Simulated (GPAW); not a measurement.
# Si (P6/mmm) in GPAW: single point with LDA

Aim: the single point of Si with LDA.

Program: GPAW 26.7.0. These are calculated values, not measurements. Logs are shortened: lines on timing, memory, paths and dates and some standing lists are left out, and cuts for length are marked. The log counts tension as positive stress, the text compression.

## Step 1: The structure

Symmetry: P6/mmm, No. 191, hexagonal system. Conventional cell: a = 2.621 Å, b = 2.621 Å, c = 2.466 Å, α = 90.00°, β = 90.00°, γ = 120.00°. Si (site symmetry 6/mmm) is surrounded by 8 Si at 2.47 to 2.62 Å.

This isn't the form of Si at room conditions, which is diamond.

## Step 2: Single point, LDA

File run.py:

```python
from ase.dft.bandgap import bandgap
from ase.io import write
from ase.spacegroup import crystal
from ase.units import GPa
from gpaw import GPAW, PW

# Si 1a
atoms = crystal(['Si'],
                basis=[[0.0, 0.0, 0.0]],
                spacegroup=191, setting=1,  # P6/mmm
                cellpar=[2.62054281, 2.62054281, 2.46635439, 90.0, 90.0, 120.0],
                primitive_cell=True)

calc = GPAW(mode=PW(400),
            xc='LDA',
            kpts={'size': (9, 9, 9), 'gamma': True},
            occupations={'name': 'fermi-dirac', 'width': 0.05},
            nbands=8,
            maxiter=120,
            txt='gpaw.txt')
atoms.calc = calc
energy = atoms.get_potential_energy()
forces = atoms.get_forces()
stress = atoms.get_stress()
calc.write('gs.gpw')
write('result.traj', atoms)
print(f'Energy: {energy:.6f} eV')
print('Forces (eV/A):')
print(forces.round(4))
print('Stress (GPa):', (stress / GPa).round(3))
print('Fermi level:', round(calc.get_fermi_level(), 4), 'eV')
print(f'Gap: {bandgap(calc)[0]:.4f} eV, direct: {bandgap(calc, direct=True)[0]:.4f} eV')
```

Potentials or basis: the program's PAW data sets (release 1.2.1) made for this functional, pw.

Command:

```bash
> OMP_NUM_THREADS=1 python run.py
```

gpaw.txt:

```text
__  _  _
 | _ |_)|_||  |
 |__||  | ||/\| - 26.7.0

Input parameters:
  mode=PW(ecut=400.0),
  kpts=MonkhorstPack(size=(9, 9, 9), gamma=True),
  maxiter=120,
  nbands=8,
  occupations=Occupations(name='fermi-dirac', width=0.05),
  xc=XC(name='LDA')

Diagonalizing LCAO Hamiltonian
Converting LCAO to pw mode

       Si

Atoms  # Å, Bohr magnetons
|   | symbol |        x |        y |        z |    initial magnetic moments |
|---|--------|----------|----------|----------|-----------------------------|
| 0 |     Si | 0.000000 | 0.000000 | 0.000000 | ( 0.0000,  0.0000,  0.0000) |

Unit cell  # Å
| periodic |         x |        y |        z |  lengths |     angles |
|----------|-----------|----------|----------|----------|------------|
|      yes |  2.620543 | 0.000000 | 0.000000 | 2.620543 |  90.000000 |
|      yes | -1.310271 | 2.269457 | 0.000000 | 2.620543 |  90.000000 |
|      yes |  0.000000 | 0.000000 | 2.466354 | 2.466354 | 120.000000 |

Number of symmetries: 24
Symmetry operations  # r_c * U_cc + t_c -> r_c
|    | kind |            matrix            |
|----|------|------------------------------|
|  0 |  σ   |  1, 1, 0,  0,-1, 0,  0, 0, 1 |
|  1 |  C2  |  1, 1, 0,  0,-1, 0,  0, 0,-1 |
|  2 |  C6  |  1, 1, 0, -1, 0, 0,  0, 0, 1 |
|  3 |  S6  |  1, 1, 0, -1, 0, 0,  0, 0,-1 |
|  4 |  E   |  1, 0, 0,  0, 1, 0,  0, 0, 1 |
|  5 |  σ   |  1, 0, 0,  0, 1, 0,  0, 0,-1 |
|  6 |  σ   |  1, 0, 0, -1,-1, 0,  0, 0, 1 |
|  7 |  C2  |  1, 0, 0, -1,-1, 0,  0, 0,-1 |
|  8 |  σ   |  0, 1, 0,  1, 0, 0,  0, 0, 1 |
|  9 |  C2  |  0, 1, 0,  1, 0, 0,  0, 0,-1 |
| 10 |  C3  |  0, 1, 0, -1,-1, 0,  0, 0, 1 |
| 11 |  S3  |  0, 1, 0, -1,-1, 0,  0, 0,-1 |
| 12 |  C6  |  0,-1, 0,  1, 1, 0,  0, 0, 1 |
| 13 |  S6  |  0,-1, 0,  1, 1, 0,  0, 0,-1 |
| 14 |  σ   |  0,-1, 0, -1, 0, 0,  0, 0, 1 |
| 15 |  C2  |  0,-1, 0, -1, 0, 0,  0, 0,-1 |
| 16 |  σ   | -1, 0, 0,  1, 1, 0,  0, 0, 1 |
| 17 |  C2  | -1, 0, 0,  1, 1, 0,  0, 0,-1 |
| 18 |  C2  | -1, 0, 0,  0,-1, 0,  0, 0, 1 |
| 19 |  i   | -1, 0, 0,  0,-1, 0,  0, 0,-1 |
| 20 |  C3  | -1,-1, 0,  1, 0, 0,  0, 0, 1 |
| 21 |  S3  | -1,-1, 0,  1, 0, 0,  0, 0,-1 |
| 22 |  σ   | -1,-1, 0,  0, 1, 0,  0, 0, 1 |
| 23 |  C2  | -1,-1, 0,  0, 1, 0,  0, 0,-1 |

BZ-sampling:
  Number of BZ points: 729
  Number of IBZ points: 60

  Monkhorst-Pack size: [9, 9, 9]
  Monkhorst-Pack shift: [0, 0, 0]

K-points  # in reciprocal-cell coordinates
|     |                                coordinates |     weight |
|-----|--------------------------------------------|------------|
|   0 | (  0.00000000,   0.00000000,   0.00000000) | 0.00137174 |
|   1 | (  0.00000000,   0.00000000,   0.11111111) | 0.00274348 |
|   2 | (  0.00000000,   0.00000000,   0.22222222) | 0.00274348 |
|   3 | (  0.00000000,   0.00000000,   0.33333333) | 0.00274348 |
|   4 | (  0.00000000,   0.00000000,   0.44444444) | 0.00274348 |
|   5 | (  0.11111111,   0.00000000,   0.00000000) | 0.00823045 |
|   6 | (  0.11111111,   0.00000000,   0.11111111) | 0.01646091 |
|   7 | (  0.11111111,   0.00000000,   0.22222222) | 0.01646091 |
|   8 | (  0.11111111,   0.00000000,   0.33333333) | 0.01646091 |
|   9 | (  0.11111111,   0.00000000,   0.44444444) | 0.01646091 |
| ... |                                            |            |
|  59 | (  0.44444444,   0.44444444,   0.44444444) | 0.01646091 |

Plane wave coefficients: 284
Cutoff: 400.0 eV

Spin-components: 1 (collinear spins)
Bands:           8
Projectors:      5
Spin-degeneracy: 2
Datatype:        complex128

Parallelization:
  kpt:    1
  domain: 1
  band:   1

Density:
  Valence electrons: 4.0
  Components: 1
  Grid points: [14 14 12]
  Charge: 0.0  # |e|

Potential:
  Grid points: [14 14 12]

species:
  Si:
    name:    Silicon
    Z:       14.0
    valence: 4
    core:    10
    charge:  0.0  # [|e|]
    compensation charges:
      type: gauss
      rc: 0.33  # [Å]
      lmax: 2
    cutoffs:
      filter: 1.86  # [Å]
      core: 2.06  # [Å]
    projectors
    | kind |    occ | energy [eV] | rcut [Å] |
    |------|--------|-------------|----------|
    |   3s |  2.000 |     -10.878 |    1.058 |
    |   3p |  2.000 |      -4.162 |    1.058 |
    |    s |        |      16.334 |    1.058 |
    |    p |        |      23.049 |    1.058 |
    |    d |        |       0.000 |    1.058 |

    Using partial waves for Si as LCAO basis

Reference energy: -7858.713183  # eV

eigensolver:
  PPCG
  Converge bands: occupied
  niter=2

density mixing:
  MSR1-Mixer
  Pratt-step length: 0.05
  Maximum mixing coefficient: 0.75
  Old densities: 10
  SVD Regularization: 0.005
  Good broyden scale: 1.0
  Trust region scale: 1.0
  Backstep threshold: 4.0
  History deletion threshold: 6.0
  Fourier metric: weight=20.0, sigma=0.015

occupation numbers:
  Fermi-Dirac:
    width: 0.0500  # eV

poisson solver:
  ecut: 3200.0  # eV

xc functional:
  name: None

convergence criteria:
- Maximum [total energy] change in last 3 cyles: 0.0005 eV / valence electron
- Maximum integral of absolute [dens]ity change: 0.0001 electrons / valence electron
- Maximum integral of absolute [eigenst]ate change: 4e-08 eV^2 / valence electron
maximum number of iterations: 120

SCF iterations
|iter     | |      energy | eigst |  dens |
|---------|-|-------------|-------|-------|
|iter:   1| |   -5.690999 | -0.09 |       |
|iter:   2| |   -5.693000 | -3.19 | -1.14 |
|iter:   3| |   -5.702063 | -3.60 | -1.16 |
|iter:   4| |   -5.703100 | -4.39 | -1.67 |
|iter:   5| |   -5.703094c| -6.85 | -2.98 |
|iter:   6| |   -5.703094c| -9.00c| -3.79 |
|iter:   7| |   -5.703094c| -7.70c| -4.27c|

Converged in 7 steps
Energy contributions relative to reference atoms: (reference = -7858.713183)

Energy contributions:
  Kinetic:           6.476607
  Coulomb:          -4.702622
  Zero:             -0.017417
  External:          0.000000
  Xc:               -7.457443
  Entropy:          -0.004438
  Spinorbit:         0.000000
  ----------------------------
  Free energy:      -5.705313
  Extrapolated:     -5.703094

dipole moment: (-2.862858, -4.958616, -5.388825)  # |e|*Ang

Fermi level: 8.911
Eigenvalues  # (at kpt = [0.000, 0.000, 0.000])
| band index |      eig [eV] | occ [0-2] |
|------------|---------------|-----------|
|          0 |        -5.310 |     2.000 |
|          1 |        16.326 |     0.000 |
|          2 |        16.754 |     0.000 |
|          3 |        19.034 |     0.000 |
|          4 |        19.034 |     0.000 |
|          5 |        21.071 |     0.000 |
|          6 |        21.071 |     0.000 |
|          7 |        26.933 |     0.000 |

No gap
No difference between direct/indirect transitions

Forces  # eV/Ang
|       x |       y |       z |
|---------|---------|---------|
| 0.00000 | 0.00000 | 0.00000 |  # Si   0

Stress tensor  # eV/Ang^3
|         x |         y |        z |
|-----------|-----------|----------|
| -0.002889 |  0.000000 | 0.000000 |
|  0.000000 | -0.002889 | 0.000000 |
|  0.000000 |  0.000000 | 0.005231 |

# Writing to gs.gpw (mode='')
```

Run time: 3.9 s. Hardware: 1 thread of Arm Neoverse V1, shared host; peak memory 0.12 GiB.

The run converged, but some of its settings lie outside the range that counts as converged, so its numbers aren't taken as properties of the crystal.

Results:

```
Free energy            : -5.7053 eV
Pressure               : 0.0 GPa
Band gap on the k mesh : none (metal or under the smearing width)
```

Caveat: the cutoff is short for stress and forces, so pressures can be off by a GPa or more.
